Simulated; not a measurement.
Input for the program (plane-wave DFT, PAW):

```yaml
crystal:
  lattice:
    - [6.4645107783, 0.0, 0.0]
    - [0.0, 6.4645107783, 0.0]
    - [0.0, 0.0, 6.4645107783]
  atoms:
    - { symbol: Te, position: [0.3724125088, 0.3724125088, 0.3724125088] }
    - { symbol: Te, position: [0.1275874912, 0.6275874912, 0.8724125088] }
    - { symbol: Te, position: [0.8724125088, 0.1275874912, 0.6275874912] }
    - { symbol: Te, position: [0.6275874912, 0.8724125088, 0.1275874912] }
    - { symbol: Te, position: [0.6275874912, 0.6275874912, 0.6275874912] }
    - { symbol: Te, position: [0.8724125088, 0.3724125088, 0.1275874912] }
    - { symbol: Te, position: [0.1275874912, 0.8724125088, 0.3724125088] }
    - { symbol: Te, position: [0.3724125088, 0.1275874912, 0.8724125088] }
    - { symbol: Ru, position: [0.0, 0.0, 0.0] }
    - { symbol: Ru, position: [0.5, 0.0, 0.5] }
    - { symbol: Ru, position: [0.5, 0.5, 0.0] }
    - { symbol: Ru, position: [0.0, 0.5, 0.5] }
basis:
  ecutwfc: 420
kpoints:
  mp_grid: { grid: [6, 6, 6] }
  band_path:
    path:
      - [[0.0, 0.0, 0.0], [0.0, 0.5, 0.0], [0.5, 0.5, 0.0], [0.0, 0.0, 0.0], [0.5, 0.5, 0.5], [0.0, 0.5, 0.0]]
      - [[0.5, 0.5, 0.5], [0.5, 0.5, 0.0], [0.5, 0.0, 0.0]]
    npoints: 10
hamiltonian:
  xc: pbe
scf:
  occupations: { method: gaussian, width: 0.1 }
  n_extra_bands: 30
output:
  forces: true
  stress: true
  eigenvalues: true
  populations: true
  dos: { projected: true, de: 0.02, nscf_kmesh: { grid: [9, 9, 9] } }
  bader: false
  write_density: true
  write_potential: true
  elf: true
  volumetric_format: npy
```

Launched with
```bash
dft run input.yaml --threads 2 --pin off --max-ram 5120MiB --backend cpu --events-out ev --progress --plain --runs-dir out
```

Method: DFT PBE, scalar-relativistic, plane waves, PAW.

Part of what the program printed, abridged (iterations and final results):

```
SCF iter   1: F=—  HF=-79358.078851 eV  |F-HF|=—  |Δ(HF+E_count)|=         —  Δρ=1.82e-3  dr2=8.60e-3  ethr=1.77e-3  ⟨swp⟩=6.0  Hψ=11441  notcnv=0  defer=261
SCF iter   2: F=—  HF=-79358.080211 eV  |F-HF|=—  |Δ(HF+E_count)|=   1.36e-3  Δρ=9.86e-4  dr2=2.49e-3  ethr=4.48e-6  ⟨swp⟩=2.4  Hψ=5818  notcnv=0  defer=281
SCF iter   3: F=—  HF=-79358.081337 eV  |F-HF|=—  |Δ(HF+E_count)|=   1.13e-3  Δρ=1.63e-4  dr2=4.99e-5  ethr=1.30e-6  ⟨swp⟩=2.0  Hψ=3406  notcnv=0  defer=281
SCF iter   4: F=—  HF=-79358.081232 eV  |F-HF|=—  |Δ(HF+E_count)|=   1.05e-4  Δρ=5.70e-5  dr2=5.69e-6  ethr=2.60e-8  ⟨swp⟩=2.0  Hψ=4699  notcnv=0  defer=281
SCF iter   5: F=—  HF=-79358.081235 eV  |F-HF|=—  |Δ(HF+E_count)|=   3.31e-6  Δρ=1.34e-5  dr2=4.97e-7  ethr=2.96e-9  ⟨swp⟩=2.1  Hψ=3319  notcnv=0  defer=281
SCF iter   6: F=-79358.081235 eV  HF=-79358.081235 eV  |F-HF|=1.14e-8  |Δ(HF+E_count)|=   2.35e-7  Δρ=3.37e-6  dr2=2.92e-8  ethr=5.21e-11  ⟨swp⟩=16.8  Hψ=24386  notcnv=0
SCF 1 converged in 6 iterations: F = -79358.081235 eV  dr2 = 2.92e-8
SCF converged after 6 iterations
Free energy (F): -79358.081235 eV
Harris-Foulkes:  -79358.081235 eV  (|F-HF|=1.14e-8)
Internal energy: -79358.079652 eV  (E = F + TS)
E sigma→0 (E₀):  -79358.080444 eV
Entropy (-TS):   -0.001584 eV (-0.132 meV/atom)
Fermi energy:    13.872640 eV
--- Per-component energies (eV) ---
  E_band       = -2205.378579
  E_kinetic    = 3516.066412
  E_local      = -14806.204077  (includes V_loc(G=0)·N_el)
  E_nonlocal   = -1099.938236
  E_hartree    = 7960.944007
  E_xc         = -1759.884513
  E_vxc        = -1795.444112  (∫ρ·V_xc dr)
  E_paw        = -51152.348696  (= ΣΔE_a)
  E_vpaw       = -3941.739475  (= ΣTr[D̂ρ^β])
  E_aug_tail   = -0.002062  (compensation charges beyond the density's cutoff)
  E_ewald      = -22016.712487
  E_smearing   = -0.001584  (= −TS)
--- Forces (eV/Å), atoms counted from 1 ---
  atom   1  Te     0.00406209     0.00406209     0.00406209
  atom   2  Te    -0.00406209    -0.00406209     0.00406209
  atom   3  Te     0.00406209    -0.00406209    -0.00406209
  atom   4  Te    -0.00406209     0.00406209    -0.00406209
  atom   5  Te    -0.00406209    -0.00406209    -0.00406209
  atom   6  Te     0.00406209     0.00406209    -0.00406209
  atom   7  Te    -0.00406209     0.00406209     0.00406209
  atom   8  Te     0.00406209    -0.00406209     0.00406209
  atom   9  Ru     0.00000000     0.00000000     0.00000000
  atom  10  Ru     0.00000000     0.00000000     0.00000000
  atom  11  Ru     0.00000000     0.00000000     0.00000000
  atom  12  Ru     0.00000000     0.00000000     0.00000000
--- Stress (GPa, compression-positive) ---
       -0.000722       0.000000       0.000000
        0.000000      -0.000722       0.000000
        0.000000       0.000000      -0.000722
  P = ⅓ Tr σ = -0.0007 GPa (-0.007 kbar)
--- Band table (eV; the first three rows and the last of 24) ---
  k-point 0: bands = ["-57.8305", "-57.8304", "-57.8304", "-57.8304", "-27.9618", "-27.9618", "-27.9618", "-27.9614", "-27.9614", "-27.9614", "-27.9613", "-27.9613", "-27.7205", "-27.7205", "-27.7205", "-27.7199", "-23.1909", "-23.1909", "-23.1909", "-23.1858", "-23.1123", "-23.1123", "-23.1123", "-23.1054", "-23.1054", "-23.1041", "-23.1041", "-23.1041", "-23.0893", "-23.0826", "-23.0826", "-23.0826", "-23.0818", "-23.0818", "-23.0808", "-23.0808", "-23.0808", "-23.0767", "-23.0767", "-23.0767", "-22.9927", "-22.9927", "-22.9927", "-22.9882", "-22.9882", "-22.9882", "-22.9861", "-22.9861", "-22.9801", "-22.9801", "-22.9801", "-22.9792", "-22.9792", "-22.9779", "-22.9779", "-22.9779", "0.338 ...
  k-point 1: bands = ["-57.8305", "-57.8304", "-57.8304", "-57.8304", "-27.9618", "-27.9618", "-27.9618", "-27.9614", "-27.9614", "-27.9613", "-27.9613", "-27.9613", "-27.7205", "-27.7205", "-27.7205", "-27.7199", "-23.1906", "-23.1906", "-23.1903", "-23.1859", "-23.1121", "-23.1121", "-23.1120", "-23.1061", "-23.1054", "-23.1047", "-23.1046", "-23.1043", "-23.0894", "-23.0834", "-23.0832", "-23.0832", "-23.0816", "-23.0811", "-23.0808", "-23.0805", "-23.0803", "-23.0767", "-23.0766", "-23.0766", "-22.9923", "-22.9920", "-22.9918", "-22.9883", "-22.9880", "-22.9874", "-22.9866", "-22.9856", "-22.9808", "-22.9802", "-22.9802", "-22.9801", "-22.9790", "-22.9784", "-22.9784", "-22.9779", "0.423 ...
  k-point 2: bands = ["-57.8305", "-57.8304", "-57.8304", "-57.8304", "-27.9617", "-27.9617", "-27.9617", "-27.9614", "-27.9614", "-27.9614", "-27.9613", "-27.9613", "-27.7205", "-27.7205", "-27.7204", "-27.7201", "-23.1900", "-23.1899", "-23.1886", "-23.1862", "-23.1116", "-23.1113", "-23.1112", "-23.1078", "-23.1061", "-23.1058", "-23.1055", "-23.1049", "-23.0891", "-23.0855", "-23.0842", "-23.0840", "-23.0812", "-23.0807", "-23.0797", "-23.0794", "-23.0794", "-23.0769", "-23.0768", "-23.0765", "-22.9911", "-22.9906", "-22.9895", "-22.9887", "-22.9879", "-22.9873", "-22.9855", "-22.9842", "-22.9826", "-22.9824", "-22.9810", "-22.9806", "-22.9794", "-22.9793", "-22.9786", "-22.9780", "0.670 ...
  k-point 23: bands = ["-57.8304", "-57.8304", "-57.8304", "-57.8304", "-27.9615", "-27.9615", "-27.9615", "-27.9615", "-27.9615", "-27.9615", "-27.9615", "-27.9615", "-27.7204", "-27.7204", "-27.7204", "-27.7204", "-23.1854", "-23.1854", "-23.1854", "-23.1854", "-23.1129", "-23.1129", "-23.1129", "-23.1129", "-23.1056", "-23.1056", "-23.1056", "-23.1056", "-23.0882", "-23.0882", "-23.0882", "-23.0882", "-23.0798", "-23.0798", "-23.0798", "-23.0798", "-23.0764", "-23.0764", "-23.0764", "-23.0764", "-22.9886", "-22.9886", "-22.9886", "-22.9886", "-22.9846", "-22.9846", "-22.9846", "-22.9846", "-22.9825", "-22.9825", "-22.9825", "-22.9825", "-22.9810", "-22.9810", "-22.9810", "-22.9810", "1.90 ...
--- Löwdin populations: 12 sites ---
  site symbol q [e]
     0     Te     15.7624
     1     Te     15.7624
     2     Te     15.7624
     3     Te     15.7624
     4     Te     15.7624
     5     Te     15.7624
     6     Te     15.7624
     7     Te     15.7624
     8     Ru     16.2215
     9     Ru     16.2215
    10     Ru     16.2215
    11     Ru     16.2215
  spilling = 0.005286 (of n_electrons = 192.000000)
```

Self-consistency was reached.

It took 2.1 min on 2 threads of Arm Neoverse V1, with other jobs on the host, peak memory 1.6 GiB.